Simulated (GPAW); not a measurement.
# TbRh (Pm-3m) in GPAW: single point with PBE

Aim: the single point of TbRh with PBE.

Program: GPAW 26.7.0. These are calculated values, not measurements. Logs are shortened: lines on timing, memory, paths and dates and some standing lists are left out, and cuts for length are marked. The log counts tension as positive stress, the text compression.

## Step 1: The structure

The structure is cubic, space group Pm-3m (No. 221). The conventional cell has a = 3.417 Å, b = 3.417 Å, c = 3.417 Å, α = 90.00°, β = 90.00°, γ = 90.00°. Around Tb (site symmetry m-3m) lie 8 Rh at 2.96 Å. Rh (site symmetry m-3m) has 8 Tb at 2.96 Å as nearest neighbours.

## Step 2: Single point, PBE, collinear spin, ferromagnetic start

Input file run.py:

```python
from ase.io import read
from gpaw import PW
from gpaw.dft import DFT

atoms = read('TbRh.cif')
atoms.set_initial_magnetic_moments([6.0, 0.6])

dft = DFT(atoms,
          mode=PW(800),
          xc='PBE',
          kpts={'size': (8, 8, 8), 'gamma': True},
          occupations={'name': 'fermi-dirac', 'width': 0.05},
          nbands=33,
          convergence={'density': 1e-05, 'energy': 1e-05},
          maxiter=150,
          txt='gpaw.txt')
print(f'Energy: {dft.calculate_energy():.6f} eV')
print('Forces (eV/A):')
print(dft.calculate_forces().round(4))
print('Stress (eV/A^3):', dft.calculate_stress().round(6))
print('Moments:', dft.magmoms()[1].round(3))
dft.write_gpw_file('gs.gpw')
```

Input file TbRh.cif:

```cif
data_TbRh
_cell_length_a 3.41700000
_cell_length_b 3.41700000
_cell_length_c 3.41700000
_cell_angle_alpha 90.00000000
_cell_angle_beta 90.00000000
_cell_angle_gamma 90.00000000
_space_group_name_H-M_alt 'P1'
_space_group_name_Hall 'P 1'
_space_group_IT_number 1
loop_
_space_group_symop_operation_xyz
'x,y,z'
loop_
_atom_site_label
_atom_site_type_symbol
_atom_site_symmetry_multiplicity
_atom_site_Wyckoff_symbol
_atom_site_fract_x
_atom_site_fract_y
_atom_site_fract_z
_atom_site_occupancy
Tb1 Tb 1 a 0.5000000000 0.5000000000 0.5000000000 1
Rh1 Rh 1 a 0.0000000000 0.0000000000 0.0000000000 1
```

Potentials or basis: GPAW PAW data sets (gpaw-data 1.2.1), pw.

Command:

```console
> OMP_NUM_THREADS=1 python run.py
```

gpaw.txt:

```text
Diagonalizing LCAO Hamiltonian
Converting LCAO to pw mode
   .-------.
  /|       |
 * |       |
 | |  Tb   |
 | .-------.
 |/       /
 Rh------*

Atoms  # Å, Bohr magnetons
|   | symbol |        x |        y |        z |    initial magnetic moments |
|---|--------|----------|----------|----------|-----------------------------|
| 0 |     Tb | 1.708500 | 1.708500 | 1.708500 | ( 0.0000,  0.0000,  6.0000) |
| 1 |     Rh | 0.000000 | 0.000000 | 0.000000 | ( 0.0000,  0.0000,  0.6000) |

Unit cell  # Å
| periodic |        x |        y |        z |  lengths |    angles |
|----------|----------|----------|----------|----------|-----------|
|      yes | 3.417000 | 0.000000 | 0.000000 | 3.417000 | 90.000000 |
|      yes | 0.000000 | 3.417000 | 0.000000 | 3.417000 | 90.000000 |
|      yes | 0.000000 | 0.000000 | 3.417000 | 3.417000 | 90.000000 |

Number of symmetries: 48
Symmetry operations  # r_c * U_cc + t_c -> r_c
|    | kind |            matrix            |
|----|------|------------------------------|
|  0 |  E   |  1, 0, 0,  0, 1, 0,  0, 0, 1 |
|  1 |  σ   |  1, 0, 0,  0, 1, 0,  0, 0,-1 |
|  2 |  σ   |  1, 0, 0,  0, 0, 1,  0, 1, 0 |
|  3 |  C4  |  1, 0, 0,  0, 0, 1,  0,-1, 0 |
|  4 |  C4  |  1, 0, 0,  0, 0,-1,  0, 1, 0 |
|  5 |  σ   |  1, 0, 0,  0, 0,-1,  0,-1, 0 |
|  6 |  σ   |  1, 0, 0,  0,-1, 0,  0, 0, 1 |
|  7 |  C2  |  1, 0, 0,  0,-1, 0,  0, 0,-1 |
|  8 |  σ   |  0, 1, 0,  1, 0, 0,  0, 0, 1 |
|  9 |  C2  |  0, 1, 0,  1, 0, 0,  0, 0,-1 |
| 10 |  C3  |  0, 1, 0,  0, 0, 1,  1, 0, 0 |
| 11 |  S6  |  0, 1, 0,  0, 0, 1, -1, 0, 0 |
| 12 |  S6  |  0, 1, 0,  0, 0,-1,  1, 0, 0 |
| 13 |  C3  |  0, 1, 0,  0, 0,-1, -1, 0, 0 |
| 14 |  C4  |  0, 1, 0, -1, 0, 0,  0, 0, 1 |
| 15 |  S4  |  0, 1, 0, -1, 0, 0,  0, 0,-1 |
| 16 |  C3  |  0, 0, 1,  1, 0, 0,  0, 1, 0 |
| 17 |  S6  |  0, 0, 1,  1, 0, 0,  0,-1, 0 |
| 18 |  σ   |  0, 0, 1,  0, 1, 0,  1, 0, 0 |
| 19 |  C4  |  0, 0, 1,  0, 1, 0, -1, 0, 0 |
| 20 |  C2  |  0, 0, 1,  0,-1, 0,  1, 0, 0 |
| 21 |  S4  |  0, 0, 1,  0,-1, 0, -1, 0, 0 |
| 22 |  S6  |  0, 0, 1, -1, 0, 0,  0, 1, 0 |
| 23 |  C3  |  0, 0, 1, -1, 0, 0,  0,-1, 0 |
| 24 |  S6  |  0, 0,-1,  1, 0, 0,  0, 1, 0 |
| 25 |  C3  |  0, 0,-1,  1, 0, 0,  0,-1, 0 |
| 26 |  C4  |  0, 0,-1,  0, 1, 0,  1, 0, 0 |
| 27 |  σ   |  0, 0,-1,  0, 1, 0, -1, 0, 0 |
| 28 |  S4  |  0, 0,-1,  0,-1, 0,  1, 0, 0 |
| 29 |  C2  |  0, 0,-1,  0,-1, 0, -1, 0, 0 |
| 30 |  C3  |  0, 0,-1, -1, 0, 0,  0, 1, 0 |
| 31 |  S6  |  0, 0,-1, -1, 0, 0,  0,-1, 0 |
| 32 |  C4  |  0,-1, 0,  1, 0, 0,  0, 0, 1 |
| 33 |  S4  |  0,-1, 0,  1, 0, 0,  0, 0,-1 |
| 34 |  S6  |  0,-1, 0,  0, 0, 1,  1, 0, 0 |
| 35 |  C3  |  0,-1, 0,  0, 0, 1, -1, 0, 0 |
| 36 |  C3  |  0,-1, 0,  0, 0,-1,  1, 0, 0 |
| 37 |  S6  |  0,-1, 0,  0, 0,-1, -1, 0, 0 |
| 38 |  σ   |  0,-1, 0, -1, 0, 0,  0, 0, 1 |
| 39 |  C2  |  0,-1, 0, -1, 0, 0,  0, 0,-1 |
| 40 |  σ   | -1, 0, 0,  0, 1, 0,  0, 0, 1 |
| 41 |  C2  | -1, 0, 0,  0, 1, 0,  0, 0,-1 |
| 42 |  C2  | -1, 0, 0,  0, 0, 1,  0, 1, 0 |
| 43 |  S4  | -1, 0, 0,  0, 0, 1,  0,-1, 0 |
| 44 |  S4  | -1, 0, 0,  0, 0,-1,  0, 1, 0 |
| 45 |  C2  | -1, 0, 0,  0, 0,-1,  0,-1, 0 |
| 46 |  C2  | -1, 0, 0,  0,-1, 0,  0, 0, 1 |
| 47 |  i   | -1, 0, 0,  0,-1, 0,  0, 0,-1 |

BZ-sampling:
  Number of BZ points: 512
  Number of IBZ points: 35

  Monkhorst-Pack size: [8, 8, 8]
  Monkhorst-Pack shift: [0.0625, 0.0625, 0.0625]

K-points  # in reciprocal-cell coordinates
|     |                                coordinates |     weight |
|-----|--------------------------------------------|------------|
|   0 | (  0.00000000,   0.00000000,   0.00000000) | 0.00195312 |
|   1 | (  0.12500000,   0.00000000,   0.00000000) | 0.01171875 |
|   2 | (  0.12500000,   0.12500000,   0.00000000) | 0.02343750 |
|   3 | (  0.12500000,   0.12500000,   0.12500000) | 0.01562500 |
|   4 | (  0.25000000,   0.00000000,   0.00000000) | 0.01171875 |
|   5 | (  0.25000000,   0.12500000,   0.00000000) | 0.04687500 |
|   6 | (  0.25000000,   0.12500000,   0.12500000) | 0.04687500 |
|   7 | (  0.25000000,   0.25000000,   0.00000000) | 0.02343750 |
|   8 | (  0.25000000,   0.25000000,   0.12500000) | 0.04687500 |
|   9 | (  0.25000000,   0.25000000,   0.25000000) | 0.01562500 |
| ... |                                            |            |
|  34 | (  0.50000000,   0.50000000,   0.50000000) | 0.00195312 |

Plane wave coefficients: 2103
Cutoff: 800.0 eV

Spin-components: 2 (collinear spins)
Bands:           33
Projectors:      14
Spin-degeneracy: 1
Datatype:        complex128

Parallelization:
  kpt:    1
  domain: 1
  band:   1

Density:
  Valence electrons: 34.0
  Components: 2
  Grid points: [24 24 24]
  Charge: 0.0  # |e|

Potential:
  Grid points: [24 24 24]

species:
  Tb:
    name:    Terbium
    Z:       65.0
    valence: 19
    core:    46
    charge:  0.0  # [|e|]
    compensation charges:
      type: gauss
      rc: 0.35  # [Å]
      lmax: 2
    cutoffs:
      filter: 1.17  # [Å]
      core: 1.82  # [Å]
    projectors
    | kind |    occ | energy [eV] | rcut [Å] |
    |------|--------|-------------|----------|
    |   5s |  2.000 |     -47.485 |    1.164 |
    |   6s |  2.000 |      -3.705 |    1.164 |
    |   5p |  6.000 |     -24.831 |    1.164 |
    |   6p |  0.000 |      -1.172 |    1.164 |
    |   5d |  0.000 |      -1.301 |    1.164 |
    |   4f |  9.000 |      -3.024 |    1.164 |
    |    d |        |      25.911 |    1.164 |
    |    f |        |      24.187 |    1.164 |

    Using partial waves for Tb as LCAO basis

  Rh:
    name:    Rhodium
    Z:       45.0
    valence: 15
    core:    30
    charge:  0.0  # [|e|]
    compensation charges:
      type: gauss
      rc: 0.38  # [Å]
      lmax: 2
    cutoffs:
      filter: 2.48  # [Å]
      core: 2.35  # [Å]
    projectors
    | kind |    occ | energy [eV] | rcut [Å] |
    |------|--------|-------------|----------|
    |   5s |  1.000 |      -4.297 |    1.270 |
    |   4p |  6.000 |     -50.429 |    1.381 |
    |   5p |  0.000 |      -0.852 |    1.381 |
    |   4d |  8.000 |      -5.942 |    1.244 |
    |    s |        |      22.915 |    1.270 |
    |    d |        |      21.270 |    1.244 |

    Using partial waves for Rh as LCAO basis

Reference energy: -448749.893617  # eV

eigensolver:
  PPCG
  Converge bands: occupied
  niter=2

density mixing:
  MSR1-Mixer
  Pratt-step length: 0.05
  Maximum mixing coefficient: 0.75
  Old densities: 10
  SVD Regularization: 0.005
  Good broyden scale: 1.0
  Trust region scale: 1.0
  Backstep threshold: 4.0
  History deletion threshold: 6.0
  Fourier metric: weight=20.0, sigma=0.015

occupation numbers:
  Fermi-Dirac:
    width: 0.0500  # eV

poisson solver:
  ecut: 6400.0  # eV

xc functional:
  name: PBE with 2 nearest neighbor stencil

convergence criteria:
- Maximum integral of absolute [dens]ity change: 1e-05 electrons / valence electron
- Maximum [total energy] change in last 3 cyles: 1e-05 eV / valence electron
- Maximum integral of absolute [eigenst]ate change: 4e-08 eV^2 / valence electron
maximum number of iterations: 150

SCF iterations
|iter     | |      energy | eigst |  dens |  magmom |
|---------|-|-------------|-------|-------|---------|
|iter:   1| |  -18.100717 | +0.05 |       |  +6.4378|
|iter:   2| |  -17.368064 | -1.44 | -0.64 |  +6.3175|
|iter:   3| |  -16.490943 | -2.60 | -0.84 |  +6.3483|
|iter:   4| |  -16.246756 | -2.87 | -0.99 |  +6.3590|
|iter:   5| |  -16.262921 | -3.41 | -1.22 |  +6.3332|
|iter:   6| |  -16.250509 | -3.36 | -1.26 |  +6.2690|
|iter:   7| |  -16.284052 | -3.32 | -1.37 |  +6.1985|
|iter:   8| |  -16.303208 | -2.82 | -1.54 |  +6.1327|
|iter:   9| |  -16.310197 | -4.04 | -1.97 |  +6.0915|
|iter:  10| |  -16.310576 | -4.29 | -2.21 |  +6.0443|
|iter:  11| |  -16.311136 | -5.49 | -2.42 |  +6.0210|
|iter:  12| |  -16.311098 | -6.80 | -3.05 |  +6.0138|
|iter:  13| |  -16.311232c| -6.12 | -3.12 |  +5.9975|
|iter:  14| |  -16.311265c| -6.71 | -3.72 |  +5.9895|
|iter:  15| |  -16.311258c| -8.32c| -4.35 |  +5.9892|
|iter:  16| |  -16.311257c| -8.12c| -4.88 |  +5.9891|
|iter:  17| |  -16.311258c| -8.78c| -4.91 |  +5.9891|
|iter:  18| |  -16.311259c| -8.75c| -5.16c|  +5.9890|
SCF steps: 18
Energy contributions relative to reference atoms: (reference = -448749.893617)

Energy contributions:
  Kinetic:         -71.071596
  Coulomb:          61.865318
  Zero:              1.702789
  External:          0.000000
  Xc:               -8.765654
  Entropy:          -0.084231
  Spinorbit:         0.000000
  ----------------------------
  Free energy:     -16.353374
  Extrapolated:    -16.311259

Forces  # eV/Ang
|        x |        y |        z |
|----------|----------|----------|
|  0.00000 |  0.00000 |  0.00000 |  # Tb   0
| -0.00000 | -0.00000 | -0.00000 |  # Rh   1

Stress tensor  # eV/Ang^3
|         x |         y |         z |
|-----------|-----------|-----------|
| -0.013835 |  0.000000 |  0.000000 |
|  0.000000 | -0.013835 |  0.000000 |
|  0.000000 |  0.000000 | -0.013835 |

Total magnetic moment: (0.000000, 0.000000, 5.989039)

Local magnetic moments
|        x |        y |        z |
|----------|----------|----------|
| 0.000000 | 0.000000 | 5.837540 |  # Tb   0
| 0.000000 | 0.000000 | 0.026611 |  # Rh   1

Writing to gs.gpw (mode='')

  __  _  _
 | _ |_)|_||  |
 |__||  | ||/\| - 26.7.0

Input parameters:
  mode=PW(ecut=800.0),
  convergence={'density': 1e-05, 'energy': 1e-05},
  kpts=MonkhorstPack(size=(8, 8, 8), gamma=True),
  maxiter=150,
  nbands=33,
  occupations=Occupations(name='fermi-dirac', width=0.05),
  xc=XC(name='PBE')
# Writing to gs.gpw (mode='')
```

Wall time 2.1 min (1 thread of Intel Xeon Platinum 8488C (Sapphire Rapids), shared host); peak memory 0.28 GiB.

What came out:

- Free energy: -16.3534 eV
- Pressure: 2.2 GPa
- Band gap on the k mesh: none (metal or under the smearing width)
- Net moment: 5.99 μB per cell
- Site moments: Tb +5.84; Rh +0.03 μB

Levels at points of the mesh, in eV from the Fermi level:
Spin up:
| k point | band 18 | band 19 | band 20 | band 21 | band 22 | band 23 |
| --- | --- | --- | --- | --- | --- | --- |
| (0.00, 0.00, 0.00) | -1.71 | -1.71 | -1.71 | 2.20 | 2.20 | 6.32 |
| (0.50, 0.00, 0.00) | -1.67 | -1.67 | -1.22 | 0.28 | 0.55 | 2.35 |
| (0.50, 0.50, 0.00) | -2.68 | -0.71 | 0.18 | 2.18 | 2.18 | 2.90 |
| (0.50, 0.50, 0.50) | -1.12 | -1.12 | -1.12 | -0.66 | -0.66 | 5.27 |
Spin down:
| k point | band 12 | band 13 | band 14 | band 15 | band 16 | band 17 |
| --- | --- | --- | --- | --- | --- | --- |
| (0.00, 0.00, 0.00) | -1.64 | -1.64 | 0.05 | 0.05 | 0.05 | 0.10 |
| (0.50, 0.00, 0.00) | -1.87 | -1.56 | -0.28 | 0.19 | 0.19 | 0.28 |
| (0.50, 0.50, 0.00) | -0.71 | -0.07 | -0.07 | 0.09 | 0.09 | 0.14 |
| (0.50, 0.50, 0.50) | -0.80 | -0.80 | -0.67 | -0.67 | -0.10 | 0.08 |

Caveat: one-centre terms of the f shell are cut off; the magnetic or orbital state may not be the lowest; spin-orbit coupling is left out, which moves the levels of the heavy elements; without U or exact exchange the f levels are misplaced, which can close gaps and shift moments and volumes. The state reached can hang on the start; a lower one may exist.
